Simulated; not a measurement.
## Does relaxation matter for the field gradients of Cs3As with Ca replacing Cs?

Start: a cell of Cs3As (space group P6_3cm) built from a structure deposited in the COD, with all atoms left at the host's positions.

Space group P3 (No. 143); a = 10.7830, c = 11.1470 Å, γ = 120.00°.

| site | Wyckoff | site symmetry | x | y | z |
| --- | --- | --- | --- | --- | --- |
| Cs1 | 3d | 1 | 0.6331 | 0.0000 | 0.5104 |
| Cs2 | 3d | 1 | 0.6331 | 0.6331 | 0.0104 |
| Cs7 | 3d | 1 | 0.7043 | 0.0000 | 0.1789 |
| Cs8 | 3d | 1 | 0.7043 | 0.7043 | 0.6789 |
| Cs13 | 1a | 3.. | 0.0000 | 0.0000 | 0.4216 |
| Cs14 | 1a | 3.. | 0.0000 | 0.0000 | 0.9216 |
| Ca | 1c | 3.. | 0.6667 | 0.3333 | 0.2958 |
| Cs16 | 1b | 3.. | 0.3333 | 0.6667 | 0.7958 |
| Cs17 | 1b | 3.. | 0.3333 | 0.6667 | 0.2958 |
| Cs18 | 1c | 3.. | 0.6667 | 0.3333 | 0.7958 |
| As19 | 3d | 1 | 0.0000 | 0.3284 | 0.3443 |
| As20 | 3d | 1 | 0.6716 | 0.0000 | 0.8443 |

One atom of each set is listed.

Level of theory: DFT, PBE, plane waves and PAW, scalar-relativistic, 420 eV cutoff, Γ-centred 2×2×2 k-points, Fermi–Dirac smearing 0.01 eV, cell charge +1.

The largest force at the start is 0.85 eV/Å. Relaxing the ions at fixed cell moves them by 0.845 Å at most (atom 16, Cs) and 0.438 Å rms. End positions:

Cs1 (0.6577, 0.0244, 0.5143)
Cs2 (0.6600, 0.6037, 0.0085)
Cs7 (0.6734, 0.9675, 0.1682)
Cs8 (0.6807, 0.7058, 0.6780)
Cs13 (0.0000, 0.0000, 0.3816)
Cs14 (0.0000, 0.0000, 0.9007)
Ca (0.6667, 0.3333, 0.3210)
Cs16 (0.3333, 0.6667, 0.8716)
Cs17 (0.3333, 0.6667, 0.3616)
Cs18 (0.6667, 0.3333, 0.7505)
As19 (0.9451, 0.3292, 0.3385)
As20 (0.6715, 0.0089, 0.8394)

```json
{"site": "Cs1", "moved (Å)": "0.268", "first shell before": "4 As at 3.74–4.20 Å, 1 Cs at 3.77 Å; also 5 Cs at 4.08–4.18 Å", "first shell after": "3 As at 3.63–3.75 Å; also 6 Cs at 3.92–4.11 Å", "V_zz before (10²¹ V/m²)": "-7.84", "η before": "0.22"}
{"site": "Cs2", "moved (Å)": "0.526", "first shell before": "4 As at 3.74–4.20 Å, 1 Cs at 3.77 Å; also 6 Cs at 4.08–4.18 Å", "first shell after": "3 As at 3.68–3.80 Å; also 7 Cs at 3.82–4.24 Å", "V_zz before (10²¹ V/m²)": "-6.26", "η before": "0.38"}
{"site": "Cs7", "moved (Å)": "0.362", "first shell before": "4 As at 3.75–4.45 Å, 1 Cs at 3.77 Å; also 6 Cs at 4.03–4.29 Å", "first shell after": "4 As at 3.69–4.23 Å; also 7 Cs at 3.92–4.49 Å", "V_zz before (10²¹ V/m²)": "7.62", "η before": "0.77"}
{"site": "Cs8", "moved (Å)": "0.263", "first shell before": "4 As at 3.75–4.45 Å, 1 Cs at 3.77 Å; also 7 Cs at 4.03–4.29 Å", "first shell after": "4 As at 3.78–4.29 Å, 1 Cs at 3.82 Å; also 6 Cs at 4.01–4.16 Å", "V_zz before (10²¹ V/m²)": "7.75", "η before": "0.78"}
{"site": "Ca", "moved (Å)": "0.281", "first shell before": "3 As at 3.66 Å", "first shell after": "3 As at 3.03 Å", "V_zz before (10²¹ V/m²)": "3.15", "η before": "0.00"}
{"site": "Cs16", "moved (Å)": "0.845", "first shell before": "3 As at 3.66 Å; also 3 Cs at 4.03 Å", "first shell after": "3 As at 3.69 Å", "V_zz before (10²¹ V/m²)": "13.64", "η before": "0.00"}
{"site": "Cs17", "moved (Å)": "0.734", "first shell before": "3 As at 3.66 Å; also 3 Cs at 4.03 Å", "first shell after": "3 As at 3.95 Å; also 6 Cs at 4.06–4.09 Å", "V_zz before (10²¹ V/m²)": "12.80", "η before": "0.00"}
{"site": "Cs18", "moved (Å)": "0.505", "first shell before": "3 As at 3.66 Å; also 3 Cs at 4.03 Å", "first shell after": "3 As at 3.66 Å; also 3 Cs at 4.02 Å", "V_zz before (10²¹ V/m²)": "12.04", "η before": "0.00"}
{"site": "As19", "moved (Å)": "0.599", "first shell before": "10 Cs at 3.64–4.45 Å, 1 Ca at 3.66 Å", "first shell after": "1 Ca at 3.03 Å", "V_zz before (10²¹ V/m²)": "11.01", "η before": "0.22"}
{"site": "As20", "moved (Å)": "0.111", "first shell before": "11 Cs at 3.64–4.45 Å", "first shell after": "11 Cs at 3.63–4.70 Å", "V_zz before (10²¹ V/m²)": "-0.74", "η before": "0.43"}
```

Question: How do the gradients change?

Answer: 

```json
{"site": "Cs1", "V_zz after": "-12.32", "η after": "0.72", "change of V_zz": "-4.48"}
{"site": "Cs2", "V_zz after": "8.60", "η after": "0.66", "change of V_zz": "–"}
{"site": "Cs7", "V_zz after": "6.70", "η after": "0.82", "change of V_zz": "-0.92"}
{"site": "Cs8", "V_zz after": "-7.64", "η after": "0.46", "change of V_zz": "–"}
{"site": "Ca", "V_zz after": "5.76", "η after": "0.00", "change of V_zz": "+2.61"}
{"site": "Cs16", "V_zz after": "14.57", "η after": "0.00", "change of V_zz": "+0.93"}
{"site": "Cs17", "V_zz after": "11.40", "η after": "0.00", "change of V_zz": "-1.40"}
{"site": "Cs18", "V_zz after": "10.69", "η after": "0.00", "change of V_zz": "-1.35"}
{"site": "As19", "V_zz after": "-2.03", "η after": "0.56", "change of V_zz": "–"}
{"site": "As20", "V_zz after": "-1.41", "η after": "0.65", "change of V_zz": "–"}
```

The largest change of V_zz along a kept axis is on Cs1, from -7.84 to -12.32. The whole tensor moves most on As19, by 9.60 along its most changed direction. In per cent, |V_zz| changes by -12 to +57 on Cs, +83 on Ca (all sites that start above 2, bar those whose gradient vanishes or changes sign or whose main axis turns by over 40°). Where |V_zz| stays above 0.1 and the axes keep their order, η moves most on Cs1, from 0.22 to 0.72. On As19, Cs8, Cs2, As20 the largest principal value lies along another axis in the second run, so the two V_zz can't be compared directly. The table leaves out 2 of the 12 sites, with |V_zz| up to 14.07; their tensors move by 1.33 at most along any direction. The statements above cover all sites. The host's own positions weren't relaxed first, so part of the change far from the defect can be the host's relaxation.

The run isn't spin-polarised, and a state with spin may lie lower. The defect repeats with the cell of 24 atoms, so it feels its images: sites between two images don't show the values beside a lone defect, and zeros or small values of η there can come from the images' arrangement. As and Cs carry a gradient in the pure host already, so the values there aren't the defect's effect alone. A uniform background compensates the cell's charge. The defect cell has no gap above 0.1 eV on its mesh, so the values can hang on the smearing and the k-mesh. Without spin–orbit coupling (the program notes it for Cs) the gradients can shift by some per cent, and by up to a factor of two, as the program warns.
Before: The neighbours have not yet relaxed around the defect (largest force 0.85 eV/Å), so a real crystal will differ.
After: The relaxation keeps the site symmetry 3 of the start, so the impurity can move only along its axis; a distortion that would localise the partly filled state isn't explored.

Timing: of two timed runs behind this (inputs of 24 atoms), the shorter took 59 s of wall time and the longer 6.8 min, on one thread of Intel Xeon Platinum 8559C (Emerald Rapids). Launch command: `dft run input.yaml --threads 1 --pin off --max-ram 3072MiB --backend cpu --events-out ev --progress --plain --runs-dir out`. The machines were shared with other jobs. The program was a development build.
